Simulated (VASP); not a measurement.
# Si (R-3m) in VASP: further runs

Runs on Si. Level: LDA. Tasks: single point.

Program: VASP 6.6.1. These are calculated values, not measurements. Logs are shortened: lines on timing, memory, paths and dates and some standing lists are left out, and cuts for length are marked.

## (1) The cell of the first run

It takes space group R-3m (No. 166, trigonal). The conventional cell has a = 2.410 Å, b = 2.410 Å, c = 8.323 Å, α = 90.00°, β = 90.00°, γ = 120.00°. Si (site symmetry -3m) has 12 Si at 2.41 to 3.10 Å within 3.2 Å.

## (2) Single point, LDA

File INCAR:

```
SYSTEM = Si
PREC = Accurate ; ENCUT = 520
EDIFF = 1E-6 ; ISMEAR = 0
SIGMA = 0.15 ; LREAL = .FALSE.
LASPH = .TRUE. ; NELM = 60
ALGO = Normal ; ISIF = 2
LWAVE = .FALSE. ; LCHARG = .FALSE.
NBANDS = 8
```

File KPOINTS:

```
regular mesh
0
G
  24 24 24
  0 0 0
```

File POSCAR:

```
Si
1.0
    0.4657738127      2.1698243470      2.1698243470
    2.1698243470      0.4657738127      2.1698243470
    2.1698243470      2.1698243470      0.4657738127
Si
1
Direct
    0.0000000000      0.0000000000      0.0000000000
```

Potentials or basis: VASP PAW LDA potentials, release 64 (Si).

Command:

```bash
> cat potpaw_LDA.64/Si/POTCAR > POTCAR
> mpirun -np 1 vasp_std > vasp.out
```

OUTCAR:

```text
SYSTEM = Si
   PREC = Accurate
   ENCUT = 520
   EDIFF = 1E-6
   ISMEAR = 0
   LREAL = .FALSE.
   LASPH = .TRUE.
   NELM = 60
   ISIF = 2

 ion  position               nearest neighbor table
   1  0.000  0.000  0.000-

  LATTYP: Found a trigonal (rhomboedric) cell.
 ALAT       =     3.1037430045
 COS(alpha) =     0.6985651702

  Lattice vectors:

 A1 = (   0.4657738127,   2.1698243470,   2.1698243470)
 A2 = (   2.1698243470,   0.4657738127,   2.1698243470)
 A3 = (   2.1698243470,   2.1698243470,   0.4657738127)

Analysis of symmetry for initial positions (statically):
=====================================================================
 Subroutine PRICEL returns:
 Original cell was already a primitive cell.

 Routine SETGRP: Setting up the symmetry group for a
 trigonal (rhombohedral) supercell.

 Subroutine GETGRP returns: Found 12 space group operations
 (whereof 12 operations were pure point group operations)
 out of a pool of 12 trial point group operations.

The static configuration has the point symmetry D_3d.

Analysis of symmetry for dynamics (positions and initial velocities):
=====================================================================
 Subroutine PRICEL returns:
 Original cell was already a primitive cell.

 Routine SETGRP: Setting up the symmetry group for a
 trigonal (rhombohedral) supercell.

 Subroutine GETGRP returns: Found 12 space group operations
 (whereof 12 operations were pure point group operations)
 out of a pool of 12 trial point group operations.

The dynamic configuration has the point symmetry D_3d.

 Subroutine INISYM returns: Found 12 space group operations
 (whereof 12 operations are pure point group operations),
 and found     1 'primitive' translations

----------------------------------------------------------------------------------------

                                     Primitive cell

  volume of cell :      13.9539

  direct lattice vectors                    reciprocal lattice vectors
     0.465773813  2.169824347  2.169824347    -0.321858622  0.264978435  0.264978435
     2.169824347  0.465773813  2.169824347     0.264978435 -0.321858622  0.264978435
     2.169824347  2.169824347  0.465773813     0.264978435  0.264978435 -0.321858622

  length of vectors
     3.103743005  3.103743005  3.103743005     0.493983921  0.493983921  0.493983921

  position of ions in fractional coordinates (direct lattice)
     0.000000000  0.000000000  0.000000000

  ion indices of the primitive-cell ions
   primitive index   ion index
                 1           1

----------------------------------------------------------------------------------------

 KPOINTS: regular mesh

Automatic generation of k-mesh.
 Grid dimensions read from file:
 generate k-points for:   24   24   24

 Generating k-lattice:

  Cartesian coordinates                     Fractional coordinates (reciprocal lattice)
    -0.013410776  0.011040768  0.011040768     0.041666667  0.000000000  0.000000000
     0.011040768 -0.013410776  0.011040768     0.000000000  0.041666667  0.000000000
     0.011040768  0.011040768 -0.013410776     0.000000000  0.000000000  0.041666667

  Length of vectors
     0.020582663  0.020582663  0.020582663

  Shift w.r.t. Gamma in fractional coordinates (k-lattice)
     0.000000000  0.000000000  0.000000000

 Subroutine IBZKPT returns following result:
 ===========================================

 Found   1313 irreducible k-points:

 Following reciprocal coordinates:
            Coordinates               Weight
  0.000000  0.000000  0.000000      1.000000
  0.041667 -0.000000 -0.000000      6.000000
  0.083333 -0.000000 -0.000000      6.000000
  0.125000  0.000000  0.000000      6.000000
  0.166667  0.000000  0.000000      6.000000
  0.208333  0.000000  0.000000      6.000000
[... 16 lines left out ...]
  0.416667  0.041667 -0.000000     12.000000
  0.458333  0.041667  0.000000     12.000000
 [... further k-points ...]
   k-points           NKPTS =   1313   k-points in BZ     NKDIM =   1313   number of bands    NBANDS=      8
   number of dos      NEDOS =    301   number of ions     NIONS =      1
   total plane-waves  NPLWV =  13824
   dimension x,y,z NGX =    24 NGY =   24 NGZ =   24
   dimension x,y,z NGXF=    48 NGYF=   48 NGZF=   48
   ions per type =               1
   NGX,Y,Z   is equivalent  to a cutoff of  12.86, 12.86, 12.86 a.u.
   NGXF,Y,Z  is equivalent  to a cutoff of  25.71, 25.71, 25.71 a.u.
 SYSTEM =  Si
   PREC   = accura    normal or accurate (medium, high low for compatibility)
   ISTART =      0    job   : 0-new  1-cont  2-samecut
   ICHARG =      2    charge: 1-file 2-atom 10-const
   ISPIN  =      1    spin polarized calculation?
   LNONCOLLINEAR =      F non collinear calculations
   LSORBIT =      F    spin-orbit coupling
   LASPH  =      T    aspherical Exc in radial PAW
   ENCUT  =  520.0 eV  38.22 Ry    6.18 a.u.   5.77  5.77  5.77*2*pi/ulx,y,z
   NELM   =     60;   NELMIN=  2; NELMDL= -5     # of ELM steps
   EDIFF  = 0.1E-05   stopping-criterion for ELM
   LREAL  =      F    real-space projection
   EDIFFG = 0.1E-04   stopping-criterion for IOM
   NSW    =      0    number of steps for IOM
   IBRION =     -1    ionic relax: 0-MD 1-quasi-New 2-CG
   NFREE  =      0    steps in history (QN), initial steepest desc. (CG)
   ISIF   =      2    stress and relaxation
   ISYM   =      2    0-nonsym 1-usesym 2-fastsym
   POTIM  = 0.5000    time-step for ionic-motion
   TEBEG  =    0.0;   TEEND  =   0.0 temperature during run
   PSTRESS=    0.0 pullay stress
   NELECT =       4.0000    total number of electrons
   NUPDOWN=      -1.0000    fix difference up-down
   EMIN   =  10.00;   EMAX   =-10.00  energy-range for DOS
   EFERMI =   0.00;   METHOD = LEGACY
   ISMEAR =     0;   SIGMA  =   0.15  broadening in eV -4-tet -1-fermi 0-gaus
   EFERMI_NEDOS =   21; number of points for ismear=-14 and -15
   IALGO  =     38    algorithm
   IMIX   =      4    mixing-type and parameters
     AMIX     =   0.40;   BMIX     =  1.00
     AMIX_MAG =   1.60;   BMIX_MAG =  1.00
  volume/ion in A,a.u.               =      13.95        94.17
  Fermi-wavevector in a.u.,A,eV,Ry     =   1.079434  2.039834 15.853198  1.165177
  Thomas-Fermi vector in A             =   2.215399
   LORBIT       =      0    0 simple, 1 ext, 2 COOP (PROOUT), +10 PAW based schemes
   GGA     = CA    functional components
   LHFCALC =     F    Hartree Fock is set to
   AEXX    =    0.0000 exact exchange contribution
   IVDW    =     0    specifies the selected vdW correction
   LEPSILON=     F    determine dielectric tensor
   LRPA    =     F    only Hartree local field effects (RPA)
 non-spin polarized calculation
 Gauss-broadening in eV      SIGMA  =   0.15
  energy-cutoff  :      520.00
  volume of cell :       13.95
 maximum number of plane-waves:       395
   NGX = 11   NGY = 11   NGZ = 11

 number of electron       4.0000000 magnetization

 Free energy of the ion-electron system (eV)
  ---------------------------------------------------
  ext. energy  EPLUGINS =         0.00000000
  ---------------------------------------------------
  free energy    TOTEN  =        -5.29823224 eV

  energy without entropy =       -5.29354144  energy(sigma->0) =       -5.29588684

 E-fermi :  10.4950     XC(G=0): -11.3144

 val. band max:       10.4940750063   @ k =   0.5000   0.3750   0.0417
 cond. band min:      10.4990957720   @ k =   0.5000   0.4167   0.0417
 fundamental gap:      0.0050207657
 Fermi energy:        10.4950047825

 k-point     1 :       0.0000    0.0000    0.0000
  band No.  band energies     occupation
      1      -4.4941      2.00000
      2      12.8530      0.00000
      3      15.2773      0.00000
      4      25.6396      0.00000
      5      25.6396      0.00000
      6      26.6031      0.00000
      7      26.6031      0.00000
      8      32.1904      0.00000

 k-point     2 :       0.0417   -0.0000   -0.0000
  band No.  band energies     occupation
      1      -4.4332      2.00000
      2      12.8196      0.00000
      3      15.4067      0.00000
      4      24.4895      0.00000
      5      25.0341      0.00000
      6      27.0627      0.00000
      7      27.3053      0.00000
      8      31.5592      0.00000

 k-point     3 :       0.0833   -0.0000   -0.0000
  band No.  band energies     occupation
      1      -4.2504      2.00000
      2      12.7486      0.00000
      3      15.7560      0.00000
      4      22.6507      0.00000
      5      24.2020      0.00000
      6      27.1789      0.00000
      7      28.4257      0.00000
      8      30.1901      0.00000

 k-point     4 :       0.1250    0.0000    0.0000
  band No.  band energies     occupation
      1      -3.9462      2.00000
      2      12.6933      0.00000
      3      16.2261      0.00000
      4      20.7286      0.00000
      5      23.4319      0.00000
      6      26.9430      0.00000
      7      28.6048      0.00000
      8      29.6576      0.00000

 k-point     5 :       0.1667    0.0000    0.0000
  band No.  band energies     occupation
      1      -3.5214      2.00000
      2      12.6915      0.00000
      3      16.5434      0.00000
      4      19.0794      0.00000
      5      22.7463      0.00000
      6      26.4880      0.00000
      7      27.0816      0.00000
      8      29.5874      0.00000

 k-point     6 :       0.2083    0.0000    0.0000
  band No.  band energies     occupation
      1      -2.9770      2.00000
      2      12.7570      0.00000
      3      15.7786      0.00000
      4      18.6536      0.00000
      5      22.1486      0.00000
      6      25.2829      0.00000
      7      26.3491      0.00000
      8      28.7393      0.00000

 k-point     7 :       0.2500    0.0000    0.0000
  band No.  band energies     occupation
      1      -2.3144      2.00000
      2      12.8381      0.00000
      3      14.1943      0.00000
      4      19.2273      0.00000
      5      21.6380      0.00000
      6      23.8334      0.00000
      7      26.0257      0.00000
      8      27.9583      0.00000

 k-point     8 :       0.2917    0.0000   -0.0000
  band No.  band energies     occupation
      1      -1.5353      2.00000
      2      12.0558      0.00000
      3      13.4446      0.00000
      4      19.9334      0.00000
      5      21.2126      0.00000
      6      22.5320      0.00000
      7      25.8667      0.00000
      8      27.2730      0.00000

 k-point     9 :       0.3333   -0.0000   -0.0000
  band No.  band energies     occupation
      1      -0.6421      2.00000
      2      10.3755      1.74012
      3      13.7253      0.00000
      4      20.1774      0.00000
      5      20.8698      0.00000
      6      21.7680      0.00000
      7      25.9431      0.00000
      8      26.6981      0.00000

 k-point    10 :       0.3750   -0.0000   -0.0000
  band No.  band energies     occupation
      1       0.3622      2.00000
      2       8.6897      2.00000
      3      14.1815      0.00000
      4      19.4163      0.00000
      5      20.6071      0.00000
      6      21.9519      0.00000
      7      26.2427      0.00000
      8      26.3540      0.00000
[... 78 lines left out ...]
 k-point    18 :       0.2083    0.0417   -0.0000
  band No.  band energies     occupation
      1      -3.1702      2.00000
      2      12.1824      0.00000
      3      16.5487      0.00000
      4      18.9249      0.00000
      5      22.0866      0.00000
      6      26.2913      0.00000
      7      27.0947      0.00000
      8      28.6072      0.00000

 k-point    19 :       0.2500    0.0417    0.0000
  band No.  band energies     occupation
      1      -2.5574      2.00000
      2      12.2725      0.00000
      3      14.9756      0.00000
      4      19.2815      0.00000
      5      21.6593      0.00000
      6      24.8963      0.00000
      7      26.6984      0.00000
      8      27.7208      0.00000

 k-point    20 :       0.2917    0.0417    0.0000
  band No.  band energies     occupation
      1      -1.8273      2.00000
      2      12.2882      0.00000
      3      13.3619      0.00000
      4      19.6972      0.00000
      5      21.5316      0.00000
      6      23.5858      0.00000
      7      26.3273      0.00000
      8      27.0376      0.00000

 k-point    21 :       0.3333    0.0417   -0.0000
  band No.  band energies     occupation
      1      -0.9821      2.00000
      2      11.1135      0.00000
      3      13.0601      0.00000
      4      19.7222      0.00000
      5      21.6295      0.00000
      6      22.6201      0.00000
      7      25.9141      0.00000
      8      26.7107      0.00000

 k-point    22 :       0.3750    0.0417    0.0000
  band No.  band energies     occupation
      1      -0.0246      2.00000
      2       9.4346      2.00000
      3      13.4329      0.00000
      4      19.4424      0.00000
      5      20.9683      0.00000
      6      22.7518      0.00000
      7      25.4759      0.00000
      8      26.8472      0.00000

 k-point    23 :       0.4167    0.0417   -0.0000
  band No.  band energies     occupation
      1       1.0408      2.00000
      2       7.7932      2.00000
      3      13.9559      0.00000
      4      18.9274      0.00000
      5      20.2392      0.00000
      6      23.0964      0.00000
      7      25.1169      0.00000
      8      27.4500      0.00000

 k-point    24 :       0.4583    0.0417    0.0000
  band No.  band energies     occupation
      1       2.2033      2.00000
      2       6.2439      2.00000
      3      14.5817      0.00000
      4      18.1906      0.00000
      5      19.8349      0.00000
      6      23.2524      0.00000
      7      24.8791      0.00000
      8      28.4079      0.00000

 [... further k-points ...]
[... 5 lines left out ...]
  --------------------------------------------------------------------------------------
  -------------------------------------------------------------------------------------
  Total        0.9089807      0.9089807      0.9089807     -0.8165654     -0.8165654     -0.8165654
  in kB      104.3683241    104.3683241    104.3683241    -93.7572847    -93.7572847    -93.7572847
  external PRESSURE =     104.3683241 kB  Pullay stress =       0.0000000 kB

 VOLUME and BASIS-vectors are now :
 -----------------------------------------------------------------------------
  energy-cutoff  :      520.00
  volume of cell :       13.95
      direct lattice vectors                 reciprocal lattice vectors
     0.465773813  2.169824347  2.169824347    -0.321858622  0.264978435  0.264978435
     2.169824347  0.465773813  2.169824347     0.264978435 -0.321858622  0.264978435
     2.169824347  2.169824347  0.465773813     0.264978435  0.264978435 -0.321858622

 POSITION                                       TOTAL-FORCE (eV/Angst)
 -----------------------------------------------------------------------------------
      0.00000      0.00000      0.00000         0.000000     -0.000000      0.000000
 -----------------------------------------------------------------------------------
    total drift:                                0.000000     -0.000000     -0.000000

  FREE ENERGIE OF THE ION-ELECTRON SYSTEM (eV)
  ---------------------------------------------------
  free  energy   TOTEN  =        -5.2982322383 eV

  energy  without entropy=       -5.2935414362  energy(sigma->0) =       -5.29588684
```

It took 40 s on 1 thread of Intel Xeon 6975P-C (Granite Rapids), shared host; peak memory 0.22 GiB.

Results:

```yaml
Free_energy: -5.2982 eV
Pressure: 10.4 GPa
Band_gap_on_the_k_mesh: zero (band 2 reaches 14.63 eV, above the bottom of band 3 at 8.01 eV)
```

## (3) Single point, LDA

File INCAR:

```
  PREC = Accurate
  ENCUT = 520
  EDIFF = 1E-6
  ISMEAR = 0
  SIGMA = 0.15
  LREAL = False
  LASPH = True
  NELM = 100
  ALGO = Normal
  ISIF = 2
  LWAVE = False
  LCHARG = False
  NBANDS = 8
```

File KPOINTS:

```
Automatic mesh
0
Gamma
  24 24 24
```

File POSCAR:

```
Si
1.0
   -0.6041440317      1.6613960873      1.6613960873
    1.6613960873     -0.6041440317      1.6613960873
    1.6613960873      1.6613960873     -0.6041440317
Si
1
Direct
    0.0000000000      0.0000000000      0.0000000000
```

Potentials or basis: VASP PAW LDA potentials, release 64 (Si).

Command:

```bash
> cat potpaw_LDA.64/Si/POTCAR > POTCAR
> mpirun -np 1 vasp_std > vasp.out
```

Run time: 27 s. Hardware: 1 thread of Intel Xeon 6975P-C (Granite Rapids), shared host; peak memory 0.21 GiB.

It converged, with:

```yaml
Free_energy: -5.6054 eV
Pressure: 12.7 GPa
Band_gap_on_the_k_mesh: zero (band 2 reaches 18.08 eV, above the bottom of band 3 at 8.01 eV)
```

Stress tensor (GPa, compression positive):
```
12.73 -1.32 -1.32
-1.32 12.73 -1.32
-1.32 -1.32 12.73
```

Levels at points of the mesh, in eV from the Fermi level:
| k point | band 1 | band 2 | band 3 | band 4 | band 5 | band 6 |
| --- | --- | --- | --- | --- | --- | --- |
| (0.00, 0.00, 0.00) | -14.51 | 7.85 | 7.85 | 8.54 | 8.54 | 9.62 |
| (0.50, 0.00, 0.00) | -9.06 | -7.51 | 9.92 | 11.54 | 12.09 | 15.21 |
| (0.50, 0.50, 0.00) | -4.38 | -3.47 | -1.91 | 1.32 | 13.92 | 14.90 |
| (0.50, 0.50, 0.50) | -2.03 | 1.22 | 2.19 | 2.19 | 6.17 | 6.17 |
